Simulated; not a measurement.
Energy ranking of Cr₃GeN structures

Computed with DFT PBE, scalar-relativistic, plane waves, PAW. All cells share a 420 eV cutoff and Γ-centred k meshes spaced at most 0.3 Å⁻¹ (0.19 for metals, 2π included).

These are static lattice energies at zero pressure. The comparison covers the computed candidates alone. For metals, differences of a few meV/atom aren't resolved. Magnetic atoms first started from parallel or listed moments, and other orders weren't tried. A dash marks a run without spin. The functional can misorder magnetic and non-magnetic phases.

```csv
#,started from,space group,atoms,V (Å³/atom),ΔE (meV/atom),gap on mesh (eV),net m per atom / largest site m (μB),rattle test
1,database cell,P-42_1m (No. 113),10,11.3,0,0.00,0.12 / 1.25,-
2,a rattled cell,P-4m2 (No. 115),5,11.3,26,0.00,0.05 / 0.72,-
3,cubic perovskite type,Pm-3m (No. 221),5,11.1,46,0.00,-,falls lower
```

The lowest structure: Space group P-42_1m (No. 113), tetragonal, a = 5.314 Å, c = 4.017 Å. Around Cr on Wyckoff site b (2 atoms of the primitive cell) lie 2 N at 2.01 Å; Ge is coordinated by 10 Cr at 2.47–2.71 Å (next N at 3.20 Å); Cr on Wyckoff site e (4 atoms of the primitive cell) is coordinated by 2 N at 1.94 Å; N is coordinated by 6 Cr at 1.94–2.01 Å. Its energy against the elements is -0.25 eV/atom. Formation energies are uncorrected and refer to the lowest elemental structures computed at the same level (N₂ as a molecule).

```
Cr Ge N
1.0
     5.31421    0.00000    0.00000
     0.00000    5.31421    0.00000
     0.00000    0.00000    4.01715
Cr Ge N
6 2 2
Direct
  0.00000 0.00000 0.50000
  0.50000 0.50000 0.50000
  0.20003 0.70003 0.06853
  0.70003 0.79997 0.93147
  0.79997 0.29997 0.06853
  0.29997 0.20003 0.93147
  0.00000 0.50000 0.55564
  0.50000 0.00000 0.44436
  0.00000 0.00000 0.00000
  0.50000 0.50000 0.00000
```

The second: Space group P-4m2 (No. 115), tetragonal, a = 3.807 Å, c = 3.892 Å. Cr on Wyckoff site g (2 atoms of the primitive cell) is coordinated by 2 N at 1.92 Å; around Ge lie 8 Cr at 2.56–2.69 Å and 4 Cr at 2.90 Å (next N at 3.32 Å); around Cr on Wyckoff site d (1 atom of the primitive cell) lie 2 N at 1.95 Å; N has 6 Cr at 1.92–1.95 Å.

Run times: 9 of the runs behind this (inputs of 2 to 10 atoms) took 1.4 s to 18 min of wall time each (median 25 s), on one thread of various AMD EPYC, Arm Neoverse and Intel Xeon processors (where recorded). Among them: PBE relaxation (2 atoms), 25 s; PBE cell relaxation (5 runs, 2 to 10 atoms), 10 s to 18 min each. Launch command of the longest: `dft run input.yaml --threads 1 --pin off --max-ram 2560MiB --backend cpu --events-out ev --progress --plain --runs-dir out`. Each time covers all that its run computed. Some hosts were shared, so the times are rough. The program was a development build.
